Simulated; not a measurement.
# One structure, 3 elements: VN, NbN, TaN

Plane-wave DFT with scalar-relativistic PAW potentials, cutoff 420 eV, Γ-centred meshes chosen by cell and gap, Gaussian smearing with energies taken to zero width. Every cell was relaxed (cell and atoms) in a run of its own, within the symmetry of its start. Functional: PBE.

All members share space group P-6m2 and the same sites; only the element on one set of sites changes (V, Nb, Ta). Members needn't be the stable form of their composition. Energies over the elements, where given, are against the elements' standard states in the same functional (H₂, N₂, O₂ and halogens uncorrected, Hg as a solid). The first member:

Space group P-6m2 (No. 187). a = 2.740 Å, b = 2.740 Å, c = 2.646 Å, α = 90.00°, β = 90.00°, γ = 120.00°
```csv
atom,site,symmetry,x,y,z
V,1e,-6m2,0.6667,0.3333,0.0000
N,1d,-6m2,0.3333,0.6667,0.5000
```

How do size, gap and binding change down the group?

| compound | V (Å³/atom) | a (Å) | c (Å) | energy over elements (eV/atom) |
| --- | --- | --- | --- | --- |
| VN | 8.60 | 2.740 | 2.646 | -1.160 |
| NbN | 10.94 | 2.961 | 2.882 | -1.133 |
| TaN | 10.92 | 2.950 | 2.898 | -1.133 |

Over the series the volume has no steady trend down the group (least for V); all are metallic on the mesh; binding against the elements is strongest for V. Ta is no larger than Nb here (10.92 against 10.94 Å³/atom), as one expects from the lanthanide contraction and relativistic shrinking of 6s.

Spin-orbit coupling is left out, which matters for the bands of heavy elements.

Run times: 7 timed runs behind this took 4 to 59 s of wall time each (median 5.4 s), on one thread of Arm Neoverse V2 (where recorded). Launch command of the longest: `dft run input.yaml --threads 1 --pin off --max-ram 2560MiB --backend cpu --events-out ev --progress --plain --runs-dir out`. Some hosts were shared with other jobs. The program was a development build.
